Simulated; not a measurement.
# KVF$_{3}$: relaxation

input.yaml:

```yaml
crystal:
  lattice:
    - [4.18176903, 4.18176903, 0.0]
    - [4.18176903, -4.18176903, 0.0]
    - [0.0, 0.0, 4.18176903]
  atoms:
    - { symbol: V, position: [0.0, 0.5, 0.5] }
    - { symbol: V, position: [0.5, 0.0, 0.5] }
    - { symbol: F, position: [0.0, 0.5, 0.0] }
    - { symbol: F, position: [0.5, 0.0, 0.0] }
    - { symbol: F, position: [0.25, 0.75, 0.5] }
    - { symbol: F, position: [0.75, 0.25, 0.5] }
    - { symbol: F, position: [0.25, 0.25, 0.5] }
    - { symbol: F, position: [0.75, 0.75, 0.5] }
    - { symbol: K, position: [0.0, 0.0, 0.0] }
    - { symbol: K, position: [0.5, 0.5, 0.0] }
  symmetry: { detect: false, time_reversal: true }
kpoints:
  mp_grid: { grid: [4, 4, 6], shift: [0, 0, 0] }
magnetization:
  spin_polarized: true
scf:
  occupations: { method: fermi_dirac }
  lower_state_search: "off"
hamiltonian:
  pseudopotentials: { kind: paw }
  xc: pbe
  hubbard:
    projectors: all-electron-ortho-atomic
    sites: [{ species: V, l: d, u_eff: 6.06 }]
basis:
  ecutwfc: 420
  fft_grid_basis: typed
relax:
  max_steps: 60
  cell: { p_target: 0.0 }
output:
  forces: true
  stress: true
  eigenvalues: true
  bader: true
  populations: true
  elf: true
  write_potential: true
  volumetric_format: npy
  dos:
    e_range: [-12, 8]
    de: 0.05
    projected: { site_lists: { F: [F], K: [K], V: [V] } }
checkpoint:
  read: saved_state
```

The command:

```bash
dft run input.yaml --threads 2 --pin off --max-ram 4096MiB --backend cpu --events-out ev --progress --plain --runs-dir out
```

Origin of the cell: a database entry, scaled a little.

The smearing width isn't typed, so it takes its default of 0.1 eV.

The saved state is a converged single point of the same cell, with its larger moments on V1 down, V2 up.

The program first moved the atoms by about 0.01 Å at random, to leave a saddle point that the symmetry would hold.

Output (shortened):

```
V: projections on atomic orbitals take those of the free atom [Ne] 3s2 3p6 3d3 4s2, of charge +0.00 (hamiltonian.pseudopotentials.projection_atoms); the dataset's partial waves leave at most […]
F: projections on atomic orbitals take those of the free atom [He] 2s2 2p5, of charge +0.00 (hamiltonian.pseudopotentials.projection_atoms); the dataset's partial waves leave at most 1.6e-8 o […]
K: projections on atomic orbitals take those of the free atom [Ne] 3s2 3p6 4s1, of charge +0.00 (hamiltonian.pseudopotentials.projection_atoms); the dataset's partial waves leave at most 2.3e […]
band count auto-derived: 56 (N_el = 86.0; filled up to band 43; 53 by the electrons, moments and atoms)
the start keeps a symmetry that the run doesn't impose, so 10 atoms are moved at random by 1.00e-2 Å, to let the relaxation leave a saddle point. relax.escape_saddle: false keeps them in place
Pseudopotentials: kind: paw
Pseudopotential: V, paw, valence charge 13, recommended cutoff 420 eV (normal), V.paw
Pseudopotential: F, paw, valence charge 7, recommended cutoff 420 eV (normal), F.paw
Pseudopotential: K, paw, valence charge 9, recommended cutoff 420 eV (normal), K.paw
Functional definition: PBE
  exchange = pbe_x(kappa = kappa, mu = beta*pi^2/3)
[… 13 lines left out …]
Initial density: read from a saved state, or passed on in memory by an earlier SCF of this step, an earlier step, the calling program or the single point that the run made first
Functional: x = pbe(κ = 0.804, μ = 0.219515), c = pbe(β = 0.066725)
SCF iter   1: F=—  HF=-13756.816806 eV  Δρ=7.24e-3  dr2=1.31e-2  dr2_m=2.39e-2  M=-0.000 μB ∫|m|=6.062 μB
SCF iter   2: F=—  HF=-13757.030553 eV  Δρ=5.12e-3  dr2=6.58e-3  dr2_m=1.18e-2  M=0.000 μB ∫|m|=6.059 μB
SCF iter   3: F=—  HF=-13757.378149 eV  Δρ=2.32e-4  dr2=1.31e-4  dr2_m=1.21e-5  M=-0.000 μB ∫|m|=6.055 μB
SCF iter   4: F=—  HF=-13757.378385 eV  Δρ=8.84e-5  dr2=1.66e-5  dr2_m=2.73e-6  M=0.000 μB ∫|m|=6.055 μB
SCF iter   5: F=—  HF=-13757.378455 eV  Δρ=3.58e-5  dr2=3.26e-6  dr2_m=3.63e-7  M=0.000 μB ∫|m|=6.055 μB
SCF iter   6: F=—  HF=-13757.378469 eV  Δρ=1.15e-5  dr2=4.06e-7  dr2_m=5.11e-8  M=-0.000 μB ∫|m|=6.055 μB
SCF iter   7: F=-13757.378471 eV  HF=-13757.378471 eV  Δρ=2.66e-6  dr2=2.89e-8  dr2_m=1.27e-9  M=0.000 μB ∫|m|=6.055 μB
relax step   1: F+E_penalty+E_count = -13757.375094 eV  Δ(F+E_penalty+E_count) = +0.000e0 eV  max|allowed force component| = 2.539e-1 eV/Å  Δτ_max = 0.0000 Å  P = +3.326 GPa  Ω = 146.255 Å³ […]
relax step   2: F+E_penalty+E_count = -13757.422543 eV  Δ(F+E_penalty+E_count) = -4.745e-2 eV  max|allowed force component| = 5.541e-2 eV/Å  Δτ_max = 0.0400 Å  P = +0.930 GPa  Ω = 150.830 Å³ […]
relax step   3: F+E_penalty+E_count = -13757.423746 eV  Δ(F+E_penalty+E_count) = -1.204e-3 eV  max|allowed force component| = 3.307e-3 eV/Å  Δτ_max = 0.0320 Å  P = -0.101 GPa  Ω = 152.976 Å³ […]
relax step   4: F+E_penalty+E_count = -13757.424415 eV  Δ(F+E_penalty+E_count) = -6.681e-4 eV  max|allowed force component| = 9.478e-3 eV/Å  Δτ_max = 0.0013 Å  P = -0.006 GPa  Ω = 152.771 Å³ […]
relax step   5: F+E_penalty+E_count = -13757.424462 eV  Δ(F+E_penalty+E_count) = -4.781e-5 eV  max|allowed force component| = 3.188e-3 eV/Å  Δτ_max = 0.0005 Å  P = +0.001 GPa  Ω = 152.757 Å³ […]
relax step   6: F+E_penalty+E_count = -13757.424474 eV  Δ(F+E_penalty+E_count) = -1.183e-5 eV  max|allowed force component| = 1.143e-3 eV/Å  Δτ_max = 0.0010 Å  P = +0.002 GPa  Ω = 152.754 Å³ […]
relax step   7: F+E_penalty+E_count = -13757.424470 eV  Δ(F+E_penalty+E_count) = +4.041e-6 eV  max|allowed force component| = 1.630e-3 eV/Å  Δτ_max = 0.0007 Å  P = +0.001 GPa  Ω = 152.755 Å³ […]
relax step   8: F+E_penalty+E_count = -13757.424456 eV  Δ(F+E_penalty+E_count) = +1.416e-5 eV  max|allowed force component| = 6.831e-3 eV/Å  Δτ_max = 0.0083 Å  P = -0.006 GPa  Ω = 152.769 Å³ […]
relax step   9: F+E_penalty+E_count = -13757.424510 eV  Δ(F+E_penalty+E_count) = -5.423e-5 eV  max|allowed force component| = 1.290e-2 eV/Å  Δτ_max = 0.0107 Å  P = -0.011 GPa  Ω = 152.778 Å³ […]
relax step  10: F+E_penalty+E_count = -13757.424759 eV  Δ(F+E_penalty+E_count) = -2.493e-4 eV  max|allowed force component| = 2.480e-2 eV/Å  Δτ_max = 0.0207 Å  P = -0.025 GPa  Ω = 152.795 Å³ […]
relax step  11: F+E_penalty+E_count = -13757.425670 eV  Δ(F+E_penalty+E_count) = -9.109e-4 eV  max|allowed force component| = 4.550e-2 eV/Å  Δτ_max = 0.0379 Å  P = -0.054 GPa  Ω = 152.820 Å³ […]
relax step  12: F+E_penalty+E_count = -13757.427974 eV  Δ(F+E_penalty+E_count) = -2.304e-3 eV  max|allowed force component| = 7.309e-2 eV/Å  Δτ_max = 0.0581 Å  P = -0.111 GPa  Ω = 152.834 Å³ […]
relax step  13: F+E_penalty+E_count = -13757.431680 eV  Δ(F+E_penalty+E_count) = -3.705e-3 eV  max|allowed force component| = 8.179e-2 eV/Å  Δτ_max = 0.0453 Å  P = -0.136 GPa  Ω = 152.752 Å³ […]
relax step  14: F+E_penalty+E_count = -13757.435703 eV  Δ(F+E_penalty+E_count) = -4.024e-3 eV  max|allowed force component| = 7.502e-2 eV/Å  Δτ_max = 0.0259 Å  P = -0.122 GPa  Ω = 152.606 Å³ […]
relax step  15: F+E_penalty+E_count = -13757.449366 eV  Δ(F+E_penalty+E_count) = -1.366e-2 eV  max|allowed force component| = 4.889e-3 eV/Å  Δτ_max = 0.1074 Å  P = -0.002 GPa  Ω = 151.772 Å³ […]
relax step  16: F+E_penalty+E_count = -13757.470927 eV  Δ(F+E_penalty+E_count) = -2.156e-2 eV  max|allowed force component| = 5.029e-3 eV/Å  Δτ_max = 0.0000 Å  P = +0.291 GPa  Ω = 151.772 Å³  stress off target by 3.88e-1 GPa […]
relax step  17: F+E_penalty+E_count = -13757.469877 eV  Δ(F+E_penalty+E_count) = +1.050e-3 eV  max|allowed force component| = 1.431e-3 eV/Å  Δτ_max = 0.0060 Å  P = +0.029 GPa  Ω = 152.355 Å³ […]
relax step  18: F+E_penalty+E_count = -13757.471604 eV  Δ(F+E_penalty+E_count) = -1.727e-3 eV  max|allowed force component| = 1.381e-3 eV/Å  Δτ_max = 0.0000 Å  P = +0.039 GPa  Ω = 152.355 Å³  stress off target by 4.99e-2 GPa […]
SCF 19 converged in 9 iterations: F = -13757.471604 eV  dr2 = 4.94e-12
basis re-selected at this cell: Δ(F+E_penalty+E_count) = -1.727e-3 eV, ΔP = +0.010 GPa vs the last step (what re-selecting the basis moved, of the pressure what is left beyond the Pulay corre […]
SCF converged after 9 iterations
Magnetization: -0.0000 μB (43.0000 up, 43.0000 down)
Absolute magnetization: 6.0643 μB (∫|ρ↑−ρ↓|, with the PAW one-centre terms)
Spin contamination: 3.0037 ħ² per cell (⟨S²⟩ above its minimum at these occupations)
Per-site moments (μB) at R_I (Å): [(-2.318467, 0.879381), (2.318444, 0.879369), (-0.012947, 0.881527), (0.012947, 0.881529), (-4.090e-6, 0.879385), (3.779e-6, 0.879402), (2.303e-6, 0.879369), […]
Free energy (F): -13757.471604 eV
Harris-Foulkes:  -13757.471604 eV  (|F-HF|=2.36e-11)
Internal energy: -13757.471604 eV  (E = F + TS)
E sigma→0 (E₀):  -13757.471604 eV
Fermi energy:    7.002371 eV
--- Per-component energies (eV) ---
  E_band       = -900.885224
  E_kinetic    = 2414.610078
  E_local      = -7561.799793  (includes V_loc(G=0)·N_el)
  E_nonlocal   = 389.860276
  E_hartree    = 3001.695210
  E_xc         = -1006.951693
  E_vxc        = -1269.475191  (∫ρ·V_xc dr)
  E_hubbard    = 2.291091  (on-site DFT+U / exact-exchange correction)
  E_vhub       = -15.998450  (the Hubbard potential's part of the band-sum identity)
  E_paw        = -5001.463027  (= ΣΔE_a)
  E_vpaw       = -861.485347  (= ΣTr[D̂ρ^β])
  E_aug_tail   = 0.012795  (compensation charges beyond the density's cutoff)
  E_ewald      = -5995.726542
  E_smearing   = -0.000000  (= −TS)
  Σ components = -13757.471604   (vs F -13757.471604, Δ=0.00e0)
--- Forces (eV/Å), atoms counted from 1 ---
  atom   1  V     -0.001243     0.001334    -0.000226
  atom   2  V     -0.000802    -0.000455    -0.000199
  atom   3  F      0.000407    -0.000406    -0.000183
  atom   4  F      0.000348     0.000221    -0.000099
  atom   5  F     -0.000460    -0.000618    -0.000045
  atom   6  F     -0.000493     0.000427     0.000235
  atom   7  F      0.000919    -0.000035     0.000133
  atom   8  F     -0.000104     0.000024    -0.000014
  atom   9  K      0.001382    -0.000311     0.000263
  atom  10  K      0.000053    -0.000205     0.000310
  max |Σ_I F_I| component: 1.74e-4 eV/Å
--- Stress (GPa, compression-positive) ---
        0.032890       0.000182      -0.000370
        0.000182       0.034105      -0.000572
       -0.000370      -0.000572       0.049854
  P = ⅓ Tr σ = 0.0389 GPa (0.389 kbar)
Occupation matrices written to <dir>
--- Relaxed structure (16 steps of the walk, 16 accepted, 2 SCFs on fresh bases) ---
  F+E_penalty+E_count = -13757.471604 eV   max|allowed force component| = 1.381e-3 eV/Å   (the final SCF, on the basis selected at the relaxed cell)
  cell:  # Å, volume = 152.3548 Å³
    - [4.221747, 4.221693, 6.681e-5]
    - [4.221787, -4.221733, -1.231e-5]
    - [2.725e-5, 3.956e-5, 4.274084]
  atoms:
    - { symbol: V, position: [0.000353, 0.499500, 0.500632] }
    - { symbol: V, position: [0.500345, -0.000501, 0.500628] }
    - { symbol: F, position: [0.000334, 0.499473, 0.000634] }
    - { symbol: F, position: [0.500333, -0.000524, 0.000629] }
    - { symbol: F, position: [0.215015, 0.784833, 0.500638] }
    - { symbol: F, position: [0.785692, 0.214158, 0.500598] }
    - { symbol: F, position: [0.285684, 0.284829, 0.500611] }
    - { symbol: F, position: [0.715003, 0.714151, 0.500632] }
    - { symbol: K, position: [0.000212, -0.000684, 0.000588] }
    - { symbol: K, position: [0.500346, 0.499429, 0.000582] }
--- Löwdin populations: 10 sites ---
  site symbol       q [e]    m [muB]
     0      V     11.6945    -2.9617
     1      V     11.6945     2.9617
     2      F      7.6651    -0.0082
     3      F      7.6651     0.0082
     4      F      7.6636    -0.0000
     5      F      7.6636     0.0000
     6      F      7.6636     0.0000
     7      F      7.6636    -0.0000
     8      K      8.1701    -0.0000
     9      K      8.1701     0.0000
  spilling = 0.003328 (of n_electrons = 86.000000)
--- Bader charges: 10 sites ---
  site symbol  charge [e]  shift [e]    m [muB]
     0      V      1.6493     0.0029    -2.7803
     1      V      1.6493     0.0029     2.7803
     2      F     -0.8472     0.0010    -0.0704
     3      F     -0.8472     0.0010     0.0704
     4      F     -0.8449     0.0010     0.0000
     5      F     -0.8449     0.0010     0.0000
     6      F     -0.8449     0.0010     0.0000
     7      F     -0.8449     0.0010     0.0000
     8      K      0.8876     0.0000     0.0000
     9      K      0.8876     0.0000     0.0000
  estimated error of the sums over rays = 2.8e-4 e
```

Before:

Space group Pm-3m (No. 221); the run's cell has a = 5.914 Å, b = 5.914 Å, c = 4.182 Å, α = 90.00°, β = 90.00°, γ = 90.00°. Shortest distances: F–V 2.09 Å, F–F 2.96 Å, F–K 2.96 Å.

The relaxed structure.

Space group P4/mbm (No. 127); the run's cell has a = 5.970 Å, b = 5.970 Å, c = 4.274 Å, α = 90.00°, β = 90.00°, γ = 90.00°. Shortest distances: F–V 2.13 Å, F–K 2.80 Å, F–F 3.01 Å.

| Quantity | Value |
| --- | --- |
| Free energy lowered by | 9.7 meV/atom |
| Volume change | 4.17 % |
| Final pressure | 0.04 GPa |
| Relaxation steps listed | 18 |
| Site moments at the end (small spheres, which read low) | V1 -2.3, V2 +2.3 μB |
| Total moment | 0.00 μB |

Caveats: the magnetic state was chosen at the start cell and may not be the lowest after relaxing; the program displaced the start to leave a saddle point.

It ran for 22 min on 2 threads of Arm Neoverse V1, with other jobs on the host, peak memory 0.95 GiB, from a saved density.
